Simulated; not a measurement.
**Band table of NbPd₃**

```yaml
crystal:
  lattice:
    - [-1.93500, 1.93500, 3.98000]
    - [1.93500, -1.93500, 3.98000]
    - [1.93500, 1.93500, -3.98000]
  atoms:
    - { symbol: Nb, position: [0.00000, 0.00000, 0.00000] }
    - { symbol: Pd, position: [0.75000, 0.25000, 0.50000] }
    - { symbol: Pd, position: [0.25000, 0.75000, 0.50000] }
    - { symbol: Pd, position: [0.50000, 0.50000, 0.00000] }
```

Atom numbers follow the list: Nb1, Pd2, Pd3, Pd4.

The cell comes from COD entry 1522416, which wasn't checked; take it as a given geometry.

Spin polarisation is left out, and whether a magnetic state lies lower isn't shown here.

The calculation used DFT, PBE, all-electron LAPW, scalar-relativistic.

Numerical set-up: a Γ-centred 15×15×15 k mesh, Fermi–Dirac smearing of 0.03 eV, basis error target 0.5 meV/atom, no spin polarisation.

Path points, in fractions of the reciprocal vectors: Γ (0.000, 0.000, 0.000), X (0.000, 0.000, 0.500), P (0.250, 0.250, 0.250), N (0.000, 0.500, 0.000), M (0.500, 0.500, -0.500), S (0.309, 0.691, -0.309), S0 (-0.309, 0.309, 0.309). Levels in eV from the Fermi level; bands 40 to 66, counted from the lowest band of the run. The gap is zero.

```
# k(1/Å) point b40 b41 b42 b43 b44 b45 b46 b47 b48 b49 b50 b51 b52 b53 b54 b55 b56 b57 b58 b59 b60 b61 b62 b63 b64 b65 b66
0.000 Γ -7.78 -6.15 -5.80 -5.08 -5.08 -4.10 -4.10 -3.86 -3.86 -3.52 -2.83 -2.83 -2.32 -2.12 -1.51 -0.37 0.64 1.12 1.34 1.34 2.56 2.97 8.54 8.54 9.06 9.46 9.46
0.144 - -7.67 -6.09 -5.74 -5.03 -5.02 -4.17 -4.04 -3.93 -3.84 -3.47 -2.88 -2.85 -2.28 -2.11 -1.56 -0.47 0.66 0.73 1.01 1.34 2.72 3.27 8.32 8.39 8.47 8.78 10.37
0.287 - -7.37 -5.91 -5.52 -4.86 -4.84 -4.37 -4.16 -3.86 -3.80 -3.35 -2.90 -2.88 -2.29 -2.11 -1.69 -0.70 -0.13 0.66 0.75 1.30 2.14 4.42 7.63 7.67 8.04 8.18 10.89
0.431 - -6.91 -5.69 -5.16 -4.65 -4.61 -4.57 -4.51 -3.82 -3.55 -3.19 -2.86 -2.85 -2.51 -2.14 -1.88 -0.87 -0.83 0.39 0.55 1.23 1.66 5.48 6.64 6.72 7.88 8.05 9.92
0.574 - -6.32 -5.43 -4.99 -4.92 -4.70 -4.30 -4.25 -3.92 -3.13 -3.08 -2.89 -2.87 -2.69 -2.26 -2.09 -1.21 -0.94 0.05 0.39 1.13 1.53 4.97 5.61 7.33 7.87 7.90 8.75
0.718 - -5.70 -5.34 -5.34 -5.14 -4.26 -4.13 -3.94 -3.93 -3.25 -3.07 -3.04 -2.65 -2.52 -2.48 -2.28 -1.11 -0.98 -0.17 0.52 1.03 1.58 3.88 4.45 7.01 8.01 8.36 8.69
0.861 - -5.68 -5.66 -5.10 -4.84 -4.21 -3.95 -3.79 -3.69 -3.54 -3.20 -3.18 -2.66 -2.51 -2.33 -2.13 -1.03 -0.65 -0.15 0.94 0.95 1.66 2.82 3.31 5.88 8.15 8.42 10.13
1.005 - -5.92 -5.87 -4.71 -4.51 -4.26 -3.89 -3.82 -3.72 -3.53 -3.41 -3.09 -2.69 -2.60 -2.17 -1.86 -1.10 -0.03 0.23 0.88 1.47 1.75 1.85 2.27 4.96 8.25 8.54 10.86
1.148 X -6.00 -5.95 -4.60 -4.32 -4.26 -3.96 -3.80 -3.78 -3.53 -3.48 -3.03 -2.69 -2.64 -2.11 -1.78 -1.14 0.46 0.65 0.85 1.25 1.65 1.69 1.82 4.56 8.28 8.60 10.93
1.197 - -5.99 -5.94 -4.63 -4.47 -4.12 -3.99 -3.78 -3.74 -3.53 -3.48 -3.02 -2.67 -2.65 -2.13 -1.76 -1.16 0.37 0.63 0.89 1.24 1.65 1.78 1.82 4.55 8.30 8.61 10.88
1.247 - -5.97 -5.92 -4.72 -4.64 -4.02 -3.96 -3.79 -3.62 -3.52 -3.47 -2.98 -2.68 -2.64 -2.19 -1.70 -1.21 0.14 0.60 0.98 1.22 1.64 1.81 2.01 4.51 8.34 8.65 10.72
1.296 - -5.93 -5.89 -4.85 -4.80 -4.03 -3.82 -3.81 -3.51 -3.49 -3.46 -2.90 -2.71 -2.57 -2.26 -1.63 -1.30 -0.14 0.60 1.08 1.18 1.63 1.79 2.29 4.44 8.41 8.72 10.50
1.345 - -5.87 -5.84 -4.98 -4.96 -4.03 -3.83 -3.71 -3.50 -3.44 -3.37 -2.79 -2.76 -2.46 -2.34 -1.57 -1.42 -0.44 0.61 1.13 1.18 1.62 1.76 2.59 4.35 8.51 8.82 10.25
1.395 - -5.80 -5.77 -5.13 -5.11 -4.01 -3.85 -3.63 -3.48 -3.42 -3.27 -2.82 -2.65 -2.40 -2.31 -1.57 -1.51 -0.74 0.65 1.07 1.29 1.61 1.72 2.89 4.23 8.65 8.95 9.98
1.444 - -5.72 -5.70 -5.26 -5.25 -3.99 -3.88 -3.58 -3.48 -3.41 -3.18 -2.89 -2.48 -2.45 -2.13 -1.74 -1.47 -1.03 0.71 1.00 1.39 1.60 1.68 3.17 4.08 8.81 9.11 9.71
1.493 - -5.62 -5.61 -5.39 -5.38 -3.96 -3.91 -3.54 -3.47 -3.40 -3.10 -2.96 -2.48 -2.29 -1.93 -1.92 -1.44 -1.29 0.78 0.93 1.47 1.59 1.62 3.44 3.89 9.00 9.31 9.45
1.543 P -5.53 -5.51 -5.51 -5.47 -3.93 -3.93 -3.53 -3.48 -3.40 -3.03 -3.03 -2.49 -2.10 -2.10 -1.80 -1.44 -1.43 0.85 0.85 1.55 1.55 1.59 3.68 3.69 9.21 9.21 9.47
1.644 - -5.57 -5.54 -5.44 -5.40 -3.99 -3.94 -3.51 -3.48 -3.38 -3.05 -3.01 -2.51 -2.20 -2.16 -1.84 -1.48 -1.39 0.81 0.91 1.29 1.49 1.87 3.79 3.83 8.77 9.00 9.92
1.746 - -5.58 -5.55 -5.32 -5.29 -4.11 -3.96 -3.53 -3.47 -3.31 -3.10 -2.97 -2.64 -2.38 -2.21 -2.02 -1.59 -1.24 0.58 1.05 1.28 1.31 2.00 4.08 4.27 8.28 8.70 10.48
1.847 - -5.54 -5.52 -5.16 -5.14 -4.26 -4.03 -3.58 -3.43 -3.21 -3.20 -2.97 -2.91 -2.55 -2.24 -2.15 -1.74 -1.05 0.24 1.03 1.24 1.40 2.00 4.47 4.93 7.91 8.46 11.08
1.949 - -5.48 -5.45 -4.99 -4.95 -4.40 -4.12 -3.65 -3.44 -3.34 -3.17 -3.16 -3.12 -2.59 -2.37 -2.01 -1.91 -0.88 -0.09 0.76 1.37 1.45 1.99 4.78 5.66 7.80 8.34 11.68
2.050 - -5.38 -5.35 -4.81 -4.74 -4.49 -4.24 -3.78 -3.76 -3.38 -3.34 -3.22 -3.19 -2.51 -2.38 -2.10 -1.82 -0.73 -0.40 0.46 1.35 1.49 2.06 4.87 6.29 8.09 8.46 12.25
2.152 - -5.26 -5.21 -4.74 -4.51 -4.44 -4.33 -4.12 -3.92 -3.56 -3.50 -3.39 -3.04 -2.38 -2.33 -2.27 -1.61 -0.68 -0.61 0.19 1.18 1.59 2.15 4.77 6.63 8.75 8.97 12.63
2.253 - -5.16 -5.03 -4.77 -4.43 -4.40 -4.27 -4.26 -4.08 -3.78 -3.60 -3.54 -2.89 -2.42 -2.30 -2.24 -1.39 -0.93 -0.53 -0.03 1.05 1.67 2.21 4.63 6.75 9.62 9.71 11.86
2.354 N -5.11 -4.91 -4.78 -4.60 -4.42 -4.17 -4.15 -4.05 -3.99 -3.69 -3.58 -2.80 -2.50 -2.28 -2.19 -1.21 -1.12 -0.50 -0.11 1.00 1.70 2.23 4.58 6.77 10.16 10.32 11.12
2.467 - -5.40 -4.87 -4.76 -4.61 -4.60 -4.28 -4.13 -4.10 -3.82 -3.58 -3.50 -2.73 -2.54 -2.26 -2.16 -1.22 -1.18 -0.41 0.01 1.00 1.69 2.42 4.61 6.75 10.01 10.36 11.27
2.580 - -5.86 -5.02 -4.87 -4.69 -4.65 -4.60 -4.18 -3.99 -3.64 -3.37 -3.29 -2.61 -2.55 -2.25 -2.03 -1.29 -1.23 -0.20 0.33 1.00 1.69 2.94 4.71 6.70 9.71 10.47 11.53
2.693 - -6.36 -5.25 -5.04 -4.95 -4.73 -4.61 -4.28 -3.84 -3.62 -3.23 -3.00 -2.66 -2.36 -2.19 -1.91 -1.30 -1.16 0.09 0.75 0.98 1.70 3.66 4.83 6.72 9.41 10.63 11.05
2.806 - -6.82 -5.54 -5.24 -5.07 -4.83 -4.56 -4.38 -3.71 -3.61 -3.29 -2.82 -2.72 -2.26 -2.05 -1.82 -1.04 -1.00 0.38 0.94 1.16 1.77 4.18 5.14 6.94 9.13 10.52 10.98
2.919 - -7.22 -5.79 -5.48 -5.05 -4.93 -4.47 -4.42 -3.63 -3.63 -3.38 -2.80 -2.78 -2.19 -2.05 -1.69 -0.78 -0.50 0.63 0.89 1.36 2.07 4.00 6.01 7.38 8.90 10.19 10.76
3.031 - -7.52 -5.99 -5.66 -5.05 -5.01 -4.36 -4.34 -3.69 -3.66 -3.46 -2.83 -2.82 -2.19 -2.10 -1.59 -0.58 0.19 0.73 0.95 1.38 2.50 3.52 7.07 7.98 8.71 9.94 10.09
3.144 - -7.71 -6.11 -5.76 -5.07 -5.06 -4.21 -4.20 -3.78 -3.77 -3.50 -2.83 -2.83 -2.27 -2.11 -1.53 -0.42 0.64 0.95 1.07 1.36 2.84 2.93 8.07 8.59 8.59 9.62 9.72
3.257 Γ -7.78 -6.15 -5.80 -5.08 -5.08 -4.10 -4.10 -3.86 -3.86 -3.52 -2.83 -2.83 -2.32 -2.12 -1.51 -0.37 0.64 1.12 1.34 1.34 2.56 2.97 8.54 8.54 9.06 9.46 9.46
3.356 - -7.73 -6.13 -5.78 -5.15 -5.13 -4.37 -4.37 -3.61 -3.61 -3.54 -2.75 -2.75 -2.24 -2.12 -1.50 -0.37 0.64 1.13 1.30 1.30 2.41 2.96 8.17 8.17 9.09 9.74 9.74
3.454 - -7.58 -6.06 -5.73 -5.33 -5.26 -4.72 -4.72 -3.62 -3.35 -3.35 -2.50 -2.50 -2.14 -2.05 -1.48 -0.37 0.59 1.16 1.20 1.20 2.06 2.95 7.49 7.49 9.19 10.19 10.19
3.553 - -7.35 -5.95 -5.64 -5.57 -5.43 -5.03 -5.03 -3.74 -3.15 -3.15 -2.19 -2.14 -2.14 -1.82 -1.43 -0.37 0.36 1.07 1.07 1.22 1.74 2.93 6.70 6.70 9.37 10.65 10.65
3.652 - -7.03 -5.82 -5.80 -5.62 -5.52 -5.30 -5.30 -3.90 -2.96 -2.96 -2.30 -1.77 -1.77 -1.63 -1.36 -0.37 -0.16 0.98 0.98 1.30 1.66 2.91 5.88 5.88 9.61 11.10 11.10
3.750 - -6.66 -6.01 -5.80 -5.66 -5.51 -5.51 -5.37 -4.09 -2.77 -2.77 -2.44 -1.50 -1.50 -1.50 -1.26 -0.82 -0.37 1.05 1.05 1.39 1.73 2.88 5.05 5.05 9.93 11.50 11.50
3.849 - -6.26 -6.17 -5.93 -5.66 -5.66 -5.54 -5.20 -4.29 -2.60 -2.58 -2.58 -1.44 -1.43 -1.41 -1.41 -1.17 -0.37 1.33 1.33 1.49 1.83 2.87 4.24 4.24 10.32 11.69 11.81
3.948 - -6.26 -6.05 -5.86 -5.76 -5.76 -5.51 -5.03 -4.49 -2.74 -2.42 -2.42 -1.89 -1.45 -1.45 -1.40 -1.11 -0.37 1.56 1.78 1.78 1.90 2.85 3.51 3.51 10.71 11.73 12.00
4.046 M -6.30 -6.07 -5.79 -5.79 -5.64 -5.58 -4.92 -4.60 -2.80 -2.35 -2.35 -2.06 -1.49 -1.49 -1.38 -1.09 -0.37 1.58 1.93 2.11 2.11 2.85 3.09 3.09 10.94 11.74 11.78
4.124 - -6.28 -6.05 -5.78 -5.77 -5.61 -5.56 -4.91 -4.59 -2.84 -2.48 -2.35 -1.93 -1.55 -1.49 -1.29 -1.10 -0.44 1.55 1.90 2.10 2.10 2.51 3.01 3.47 10.97 11.62 11.90
4.201 - -6.22 -6.00 -5.74 -5.72 -5.55 -5.49 -4.87 -4.55 -2.95 -2.70 -2.35 -1.73 -1.65 -1.50 -1.16 -1.11 -0.62 1.42 1.85 2.06 2.09 2.11 2.79 4.00 11.06 11.36 12.23
4.279 - -6.13 -5.91 -5.68 -5.63 -5.44 -5.37 -4.82 -4.50 -3.10 -2.90 -2.36 -1.75 -1.60 -1.51 -1.10 -1.02 -0.90 1.15 1.74 1.82 2.03 2.07 2.52 4.57 11.06 11.14 12.26
4.356 - -6.01 -5.80 -5.60 -5.51 -5.30 -5.22 -4.74 -4.43 -3.27 -3.08 -2.38 -1.88 -1.60 -1.53 -1.25 -1.01 -0.92 0.72 1.38 1.81 2.03 2.04 2.25 5.17 10.76 11.15 12.24
4.434 - -5.87 -5.66 -5.51 -5.36 -5.13 -5.05 -4.65 -4.34 -3.42 -3.23 -2.40 -2.02 -1.71 -1.61 -1.55 -0.88 -0.88 0.19 1.05 1.82 2.01 2.02 2.07 5.79 10.47 11.03 12.17
4.511 - -5.73 -5.50 -5.39 -5.17 -4.93 -4.87 -4.54 -4.26 -3.56 -3.34 -2.46 -2.18 -1.96 -1.87 -1.56 -0.90 -0.79 -0.36 0.73 1.69 1.97 2.00 2.18 6.43 10.22 10.78 12.06
4.589 - -5.59 -5.33 -5.25 -4.96 -4.73 -4.71 -4.41 -4.17 -3.67 -3.38 -2.64 -2.35 -2.18 -2.06 -1.58 -1.03 -0.99 -0.62 0.46 1.48 1.93 2.14 2.36 7.08 10.02 10.43 11.94
4.666 S -5.49 -5.17 -5.11 -4.74 -4.59 -4.52 -4.27 -4.10 -3.72 -3.37 -2.96 -2.52 -2.26 -2.24 -1.59 -1.53 -1.13 -0.60 0.24 1.27 1.89 2.34 2.59 7.72 9.86 10.00 11.83
4.776 - -5.41 -5.08 -4.99 -4.73 -4.54 -4.29 -4.21 -4.05 -3.86 -3.28 -3.19 -2.61 -2.33 -2.31 -1.96 -1.53 -1.09 -0.59 0.12 1.15 1.84 2.34 3.01 8.22 8.94 10.39 11.89
4.886 - -5.30 -4.97 -4.84 -4.82 -4.38 -4.15 -4.11 -4.08 -4.04 -3.43 -3.35 -2.55 -2.42 -2.40 -2.24 -1.39 -1.05 -0.56 0.01 1.06 1.78 2.28 3.64 7.96 8.88 10.48 12.10
4.996 - -5.18 -4.89 -4.84 -4.68 -4.34 -4.19 -4.10 -4.08 -4.02 -3.61 -3.50 -2.72 -2.48 -2.28 -2.28 -1.26 -1.09 -0.52 -0.08 1.01 1.72 2.24 4.26 7.15 9.63 10.38 11.69
5.105 - -5.11 -4.91 -4.78 -4.60 -4.42 -4.17 -4.15 -4.05 -3.99 -3.69 -3.58 -2.80 -2.50 -2.28 -2.19 -1.21 -1.12 -0.50 -0.11 1.00 1.70 2.23 4.58 6.77 10.16 10.32 11.12
5.215 - -5.18 -4.89 -4.84 -4.68 -4.34 -4.19 -4.10 -4.08 -4.02 -3.61 -3.50 -2.72 -2.48 -2.28 -2.28 -1.26 -1.09 -0.52 -0.08 1.01 1.72 2.24 4.26 7.15 9.63 10.38 11.69
5.325 - -5.30 -4.97 -4.84 -4.82 -4.38 -4.15 -4.11 -4.08 -4.04 -3.43 -3.35 -2.55 -2.42 -2.40 -2.24 -1.39 -1.05 -0.56 0.01 1.06 1.78 2.28 3.64 7.96 8.88 10.48 12.10
5.434 - -5.41 -5.08 -4.99 -4.73 -4.54 -4.29 -4.21 -4.05 -3.86 -3.28 -3.19 -2.61 -2.33 -2.31 -1.96 -1.53 -1.09 -0.59 0.12 1.15 1.84 2.34 3.01 8.22 8.94 10.39 11.89
5.544 S0 -5.49 -5.17 -5.11 -4.74 -4.59 -4.52 -4.27 -4.10 -3.72 -3.37 -2.96 -2.52 -2.26 -2.24 -1.59 -1.53 -1.13 -0.60 0.24 1.27 1.89 2.34 2.59 7.72 9.86 10.00 11.83
5.670 - -5.44 -4.99 -4.85 -4.50 -4.48 -4.16 -4.05 -4.02 -3.73 -3.51 -3.36 -2.72 -2.44 -2.35 -2.16 -1.58 -1.38 -0.57 0.06 1.00 1.82 2.80 3.05 8.76 9.21 9.71 11.67
5.795 - -5.65 -4.99 -4.58 -4.47 -4.40 -4.22 -3.86 -3.86 -3.77 -3.61 -3.58 -2.70 -2.51 -2.50 -2.25 -1.60 -1.53 -0.50 0.16 0.85 1.76 3.39 3.58 8.36 9.71 9.75 11.58
5.920 - -6.09 -5.15 -4.64 -4.48 -4.39 -4.34 -4.02 -3.93 -3.89 -3.54 -3.17 -2.74 -2.53 -2.46 -2.04 -1.65 -1.40 -0.31 0.52 0.79 1.69 4.12 4.18 7.47 9.84 10.63 11.32
6.046 - -6.61 -5.42 -5.05 -4.53 -4.51 -4.13 -4.12 -4.10 -3.98 -3.32 -2.98 -2.90 -2.38 -2.30 -1.89 -1.37 -1.20 0.03 0.77 1.04 1.62 4.76 5.00 6.68 10.13 10.74 10.97
6.171 - -7.09 -5.70 -5.37 -4.73 -4.70 -4.19 -4.04 -4.03 -3.99 -3.20 -3.13 -2.86 -2.26 -2.17 -1.77 -0.94 -0.78 0.42 0.76 1.54 1.66 4.79 5.99 6.53 10.30 10.34 10.35
6.297 - -7.46 -5.94 -5.61 -4.92 -4.90 -4.16 -4.07 -3.95 -3.91 -3.38 -2.97 -2.87 -2.23 -2.12 -1.64 -0.67 -0.01 0.66 0.83 1.46 2.28 4.03 7.06 7.29 9.45 9.87 9.99
6.422 - -7.70 -6.10 -5.75 -5.04 -5.04 -4.12 -4.09 -3.88 -3.87 -3.48 -2.87 -2.85 -2.28 -2.11 -1.54 -0.45 0.65 0.81 1.04 1.38 2.77 3.12 8.05 8.31 8.79 9.57 9.75
6.548 Γ -7.78 -6.15 -5.80 -5.08 -5.08 -4.10 -4.10 -3.86 -3.86 -3.52 -2.83 -2.83 -2.32 -2.12 -1.51 -0.37 0.64 1.12 1.34 1.34 2.56 2.97 8.54 8.54 9.06 9.46 9.46
```

The run behind this (4 atoms in its input) took 5 min of wall time on one thread (processor not recorded). Command: `dft run input.yaml --threads 1 --pin off --max-ram 3072MiB --backend cpu --events-out ev --progress --plain --runs-dir out`. The program was a development build.
